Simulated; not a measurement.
# Rb2SnH12N6 — Rb-87 NMR of the central transition

Cell: a computed structure from the Materials Project (it need not be an observed phase).

Space group P-3 (No. 147); a = 6.7930, c = 5.7173 Å, γ = 120.00°.

```csv
site,Wyckoff,site symmetry,x,y,z
Rb,2d,3..,0.6667,0.3333,0.7950
Sn,1a,-3..,0.0000,0.0000,0.0000
H4,6g,1,0.2654,0.4151,0.7831
H10,6g,1,0.0546,0.2550,0.6111
N,6g,1,0.0923,0.3055,0.7823
```

One atom of each set is listed.

All values are calculated (DFT, r2SCAN, plane waves and PAW, scalar-relativistic, 500 eV cutoff, Γ-centred 5×5×5 k-points, Fermi–Dirac smearing 0.02 eV), not measured.

Rb-87 has I = 3/2 and Q = 133.5 mb (Pyykkö 2018); at 16.4 T its Larmor frequency is ν₀ = 229.3 MHz. Only the quadrupole interaction is simulated: positions count from each site's isotropic chemical shift, and shift anisotropy, dipolar and J coupling are left out.

Simulated pattern of one Rb site (static powder, Gaussian broadening 7 kHz):

offset (kHz), height and a bar:
```
   -157.1          0 
   -150.6          3 #
   -144.2         67 ####################
   -137.7        100 ##############################
   -131.3         63 ###################
   -124.8         50 ###############
   -118.3         42 #############
   -111.9         38 ###########
   -105.4         35 ##########
    -99.0         32 ##########
    -92.5         31 #########
    -86.1         29 #########
    -79.6         28 #########
    -73.1         27 ########
    -66.7         26 ########
    -60.2         26 ########
    -53.8         26 ########
    -47.3         25 #######
    -40.9         25 #######
    -34.4         25 #######
    -27.9         24 #######
    -21.5         24 #######
    -15.0         24 #######
     -8.6         24 #######
     -2.1         23 #######
      4.3         19 ######
     10.8         19 ######
     17.3         20 ######
     23.7         21 ######
     30.2         22 ######
     36.6         23 #######
     43.1         24 #######
     49.5         27 ########
     56.0         30 #########
     62.5         35 ##########
     68.9         44 #############
     75.4         71 #####################
     81.8         47 ##############
     88.3          2 #
     94.7          0
```

(1) Which |C_Q| and η does the pattern imply?

## Answers

(1) The pattern spans 223 kHz before broadening and its centre of gravity is at -42.8 kHz, which fixes P_Q; the places of the horns and steps fix η. That gives P_Q = 19.8 MHz, |C_Q| = 19.8 MHz and η = 0.00. The sign of C_Q can't be read from the pattern.

An axis of threefold or higher order runs through Rb, so V_zz lies along it and η is zero.

The largest force is 0.4 eV/Å, so the atoms aren't at the calculated equilibrium and relaxing them would move these values. Without spin–orbit coupling (the program notes it for Rb) the gradients can shift by some per cent, and by up to a factor of two, as the program warns.

Hardware: 1 thread of Intel Xeon Platinum 8259CL CPU @ 2.50GHz (Skylake/Cascade Lake) (x86_64; 16 cores open to the job, memory cap 2.5 GiB, no GPU), a shared host with a load of 0.4 a core. Wall time 53 s, CPU time 53 s, peak memory 1.2 GiB.
